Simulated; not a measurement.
## Hf3N4: random displacements

These are results of DFT PBEsol, scalar-relativistic, plane waves, PAW, not measurements. The runs took a 420 eV cutoff, a Γ-centred 12×12×12 mesh and Gaussian smearing (0.05 eV). Spin–orbit coupling is left out, which matters for the heavy elements here. No spin polarisation. Energies are free energies at this smearing, counted from the undisturbed cell; pressure is positive in compression.

The starting cell (as given, not relaxed at this level, and it needn't be the usual structure):

```yaml
crystal:
  lattice:
    - [1.70459, 0.98415, 8.41159]
    - [-1.70459, 0.98415, 8.41159]
    - [0.00000, -1.96830, 8.41159]
  atoms:
    - { symbol: Hf, position: [0.22199, 0.22199, 0.22199] }
    - { symbol: Hf, position: [0.77801, 0.77801, 0.77801] }
    - { symbol: Hf, position: [0.00000, 0.00000, 0.00000] }
    - { symbol: N, position: [0.62189, 0.62189, 0.62189] }
    - { symbol: N, position: [0.86774, 0.86774, 0.86774] }
    - { symbol: N, position: [0.13226, 0.13226, 0.13226] }
    - { symbol: N, position: [0.37811, 0.37811, 0.37811] }
```

The atoms are displaced (Å, in the unstrained cell):

```csv
atom,ux,uy,uz
Hf1,0.015,0.015,0.091
Hf2,-0.123,0.016,-0.023
Hf3,0.098,-0.039,0.156
N4,-0.093,0.067,-0.115
N5,-0.120,-0.069,-0.019
N6,0.080,-0.039,-0.012
N7,0.142,0.049,-0.077
```

Strain (Voigt, engineering shear): (-0.0650, -0.0031, 0.0688, 0.0103, 0.0125, 0.0977).

(1) What are the energy change, the stress and the forces?

Answers

(1) ΔE = 236.3 meV/atom; stress (xx, yy, zz, yz, xz, xy; compression positive) (24.11, 1.83, -11.96, -3.75, -9.25, -3.75) GPa; gap on the mesh 0.68 eV.
```
atom Fx (eV/Å) Fy Fz
 Hf1      -0.89  -2.43   1.24
 Hf2       1.95   0.64   0.98
 Hf3      -0.34   0.97  -3.90
  N4       0.35  -0.26   2.00
  N5       1.16   2.95  -1.26
  N6      -2.13  -0.78  -0.69
  N7      -0.10  -1.10   1.64
```

Cost: 1 run of about 3.6 core-minutes, on Intel Xeon 6975P-C (Granite Rapids) (shared hosts).